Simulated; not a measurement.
**Cs3Bi2Cl9: do the settings matter for the field gradients?**

Cell: a Materials Project structure (computed, not necessarily an observed phase).

```cif
data_structure
_symmetry_space_group_name_H-M 'P 1'
_symmetry_Int_Tables_number 1
_cell_length_a 7.6889
_cell_length_b 7.6889
_cell_length_c 9.4997
_cell_angle_alpha 90.000
_cell_angle_beta 90.000
_cell_angle_gamma 120.000
_cell_volume 486.37
loop_
_atom_site_label
_atom_site_type_symbol
_atom_site_fract_x
_atom_site_fract_y
_atom_site_fract_z
_atom_site_occupancy
Cs1 Cs 0.00000 0.00000 0.00000 1
Cs2 Cs 0.66667 0.33333 0.65950 1
Cs3 Cs 0.33333 0.66667 0.34050 1
Bi4 Bi 0.66667 0.33333 0.18657 1
Bi5 Bi 0.33333 0.66667 0.81343 1
Cl6 Cl 0.48237 0.00000 0.00000 1
Cl7 Cl 0.51763 0.51763 0.00000 1
Cl8 Cl 0.00000 0.48237 0.00000 1
Cl9 Cl 0.16229 0.82145 0.66507 1
Cl10 Cl 0.65916 0.83771 0.66507 1
Cl11 Cl 0.17855 0.34084 0.66507 1
Cl12 Cl 0.83771 0.65916 0.33493 1
Cl13 Cl 0.82145 0.16229 0.33493 1
Cl14 Cl 0.34084 0.17855 0.33493 1
```

Sites (sets of like atoms) are named by element and the number of their first atom in this list.

Reference run. The numbers come from a DFT calculation (PBE, plane waves and PAW, scalar-relativistic, 420 eV cutoff, Γ-centred 4×4×3 k-points, Fermi–Dirac smearing 0.02 eV).

Question: The input is changed as follows: `scf.occupations.width`: 0.02 → not typed; `scf.occupations.method`: fermi_dirac → tetrahedron_uncorrected. What happens to V_zz (10²¹ V/m²) and η?

Answer: 

```csv
site,atom,V_zz reference,η reference,V_zz changed,η changed
Cs1,1,-0.41,0.00,-0.41,0.00
Cs2,2,0.75,0.00,0.75,0.00
Bi,4,-4.85,0.00,-4.85,0.00
Cl6,6,10.68,0.04,10.68,0.04
Cl9,9,12.07,0.02,12.07,0.02
```

All printed values agree. The gap of 3.1 eV is far wider than the smearing, so the levels stay full or empty whatever the smearing's form; with a small gap this would fail. SCF iterations: 6 and 6. New warnings: band table not solved further.

On the reference run: Spin–orbit coupling is left out, which by the program's warning shifts gradients at and beside Bi by some per cent, and by up to a factor of two.

Time and hardware: two timed runs behind this (inputs of 14 atoms) took 40 s of wall time each, on one thread of Intel Xeon Platinum 8259CL (Skylake/Cascade Lake). Launch command: `dft run input.yaml --threads 1 --pin off --max-ram 2560MiB --backend cpu --events-out ev --progress --plain --runs-dir out`. The hosts were shared with other jobs. The program was a development build.
